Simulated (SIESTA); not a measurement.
The system is NaTiO2.

```
Ti Na O
1.0
     1.50659    0.86983    5.39905
    -1.50659    0.86983    5.39905
     0.00000   -1.73966    5.39905
Ti Na O
1 1 2
Direct
  0.50000 0.50000 0.50000
  0.00000 0.00000 0.00000
  0.23620 0.23620 0.23620
  0.76380 0.76380 0.76380
```

The cell comes from a database or a generator and needn't be the stable form of this composition.

Base run:

- Program: SIESTA 5.4.2
- Functional: PBEsol
- Potentials or basis: PseudoDojo 0.4 standard (PBEsol files)
- Basis: TZDP (energy shift 0.003 Ry; two zetas on semicore shells)
- Grid cutoff: 800 Ry
- Energy shift: 0.003 Ry
- k mesh: 10 × 10 × 10
- Occupations: fermi-dirac, width 0.05 eV
- Spin: no spin polarisation

Its results: band gap on the k mesh none (metal or under the smearing width); pressure -2.6 GPa; largest force 0.073 eV/Å.

**Question.** The run is repeated on the same cell with these changes: basis from TZDP (energy shift 0.003 Ry; two zetas on semicore shells) to SZP (energy shift 0.003 Ry; radii capped at 9.5 bohr). What comes out?

**Answer.** Band gap on the k mesh none (metal or under the smearing width); pressure -1.1 GPa; largest force 0.211 eV/Å.

Caveats: the basis of atomic orbitals isn't converged, which shifts pressures, moduli and gaps; an odd number of electrons without spin polarisation forces a metal; a magnetic or distorted state may lie lower; semilocal functionals often make such compounds metallic where correlation or magnetic order opens a gap, which also shifts bond lengths.

Of two timed runs behind this (PBEsol band structure; inputs of 4 atoms), the shorter took 4.9 min of wall time and the longer 15 min, on one thread of Arm Neoverse V1. Launch command: `siesta NaTiO2.fdf > NaTiO2.out 2>&1`. The hosts were shared with other jobs.
